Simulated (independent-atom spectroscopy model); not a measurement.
**Data sheet for Cs₂PdI₂Br₄ from an independent-atom model**

Density 4.797 g/cm³ (from a cell in the Crystallography Open Database); formula mass 946 g/mol; mass fractions Cs 28.1 %, Pd 11.3 %, I 26.8 %, Br 33.8 %.

**Photoelectron survey.** Simulated without chemical shifts from Dirac-Slater cross sections, dipole angular factors and TPP-2M paths; analyser transmission is flat. The TPP-2M gap parameter is set to 0, which shortens the paths if the solid is an insulator. At this photon energy non-dipole terms are ignored and TPP-2M is extrapolated. Listed are full shells bound by more than 14 eV, with kinetic energy above 150 eV and area above 1 % of the strongest (a doublet is listed only if both partners pass the cuts on binding and kinetic energy, and then whole if its stronger partner passes 1 %); Auger lines and the 2s levels of N, O and F are left out, and shallow levels are bands in real solids.

Conditions: photon energy 5414.7 eV, 60° between source and analyser.

| binding energy (eV) | assignment | relative intensity |
| --- | --- | --- |
| 22.7 | Cs 5s | 1.2 |
| 27.0 | Br 4s | 2.1 |
| 48.9 | I 4d5/2 | 3.6 |
| 50.6 | I 4d3/2 | 2.6 |
| 50.9 | Pd 4p3/2 | 2.4 |
| 55.7 | Pd 4p1/2 | 1.3 |
| 69.0 | Br 3d5/2 | 2.1 |
| 70.0 | Br 3d3/2 | 1.5 |
| 77.5 | Cs 4d5/2 | 4.9 |
| 79.8 | Cs 4d3/2 | 3.6 |
| 87.1 | Pd 4s | 1.9 |
| 123.0 | I 4p | 15.6 |
| 161.3 | Cs 4p3/2 | 11.9 |
| 172.4 | Cs 4p1/2 | 6.6 |
| 182.0 | Br 3p3/2 | 16.8 |
| 186.0 | I 4s | 6.5 |
| 189.0 | Br 3p1/2 | 9.2 |
| 232.3 | Cs 4s | 7.4 |
| 257.0 | Br 3s | 17.7 |
| 335.2 | Pd 3d5/2 | 4.3 |
| 340.5 | Pd 3d3/2 | 3.1 |
| 532.3 | Pd 3p3/2 | 14.0 |
| 559.9 | Pd 3p1/2 | 7.7 |
| 619.3 | I 3d5/2 | 21.3 |
| 630.8 | I 3d3/2 | 15.3 |
| 671.6 | Pd 3s | 9.3 |
| 726.6 | Cs 3d5/2 | 26.5 |
| 740.5 | Cs 3d3/2 | 19.1 |
| 875.0 | I 3p3/2 | 46.3 |
| 931.0 | I 3p1/2 | 25.4 |
| 1003.0 | Cs 3p3/2 | 52.1 |
| 1071.0 | Cs 3p1/2 | 28.4 |
| 1072.0 | I 3s | 25.1 |
| 1211.0 | Cs 3s | 26.8 |
| 1550.0 | Br 2p3/2 | 100.0 |
| 1596.0 | Br 2p1/2 | 53.9 |
| 1782.0 | Br 2s | 80.6 |
| 3173.0 | Pd 2p3/2 | 52.9 |
| 3330.0 | Pd 2p1/2 | 27.7 |
| 3604.0 | Pd 2s | 20.8 |
| 4557.0 | I 2p3/2 | 86.3 |
| 4852.0 | I 2p1/2 | 35.0 |
| 5188.0 | I 2s | 11.7 |

**X-ray fluorescence.** Calculated with the Sherman equation for a thick sample under monochromatic light: primary fluorescence only, ideal detector. Only a fixed set of main lines is modelled (Kα, Kβ; from Sc Lℓ, Lη, Lα, Lβ1-4,6,15, Lγ1-3; from Gd Mα and Mβ, which are rough), and Siegbahn partners within 80 eV are merged at their weighted mean. Lines under 1 keV or 0.3 % are left out.

Conditions: 17.479 keV photons, incidence 60°, take-off 40° from the surface.

| energy (keV) | assignment | relative intensity | depth (μm) |
| --- | --- | --- | --- |
| 3.936 | I Lα1,2 | 0.42 | 2.2 |
| 4.285 | Cs Lα1,2 | 0.69 | 2.7 |
| 4.620 | Cs Lβ1 | 0.37 | 2.5 |
| 11.908 | Br Kα1,2 | 100.0 | 12 |
| 13.290 | Br Kβ1,3 | 18.4 | 14 |
| 13.469 | Br Kβ2 | 1.4 | 15 |

The depth is the 1/e sampling depth of each line in this geometry.

**Electron mean free paths.** Calculated: TPP-2M for λ, Dirac partial waves of free atoms for elastic scattering, and the effective attenuation length L = λ(1 − 0.738 ω), ω being the single-scattering albedo. The TPP-2M gap parameter is set to 0, which shortens the paths if the solid is an insulator. Both formulas are extrapolated above 2 keV.

TPP-2M valence count per formula unit: 54; free-electron plasmon energy 15.1 eV.

| energy (eV) | inelastic λ (nm) | elastic (nm) | transport (nm) | albedo | attenuation length (nm) |
| --- | --- | --- | --- | --- | --- |
| 200 | 0.756 | 0.728 | 2.04 | 0.270 | 0.605 |
| 300 | 0.969 | 0.837 | 2.45 | 0.284 | 0.766 |
| 785 | 1.91 | 1.29 | 5.58 | 0.255 | 1.55 |
| 1000 | 2.29 | 1.46 | 7.26 | 0.240 | 1.89 |
| 1200 | 2.64 | 1.60 | 9.04 | 0.226 | 2.20 |
| 2000 | 3.95 | 2.10 | 17.1 | 0.188 | 3.40 |
| 3000 | 5.49 | 2.63 | 29.6 | 0.156 | 4.85 |
| 7810 | 12.2 | 4.69 | 120 | 0.092 | 11.3 |
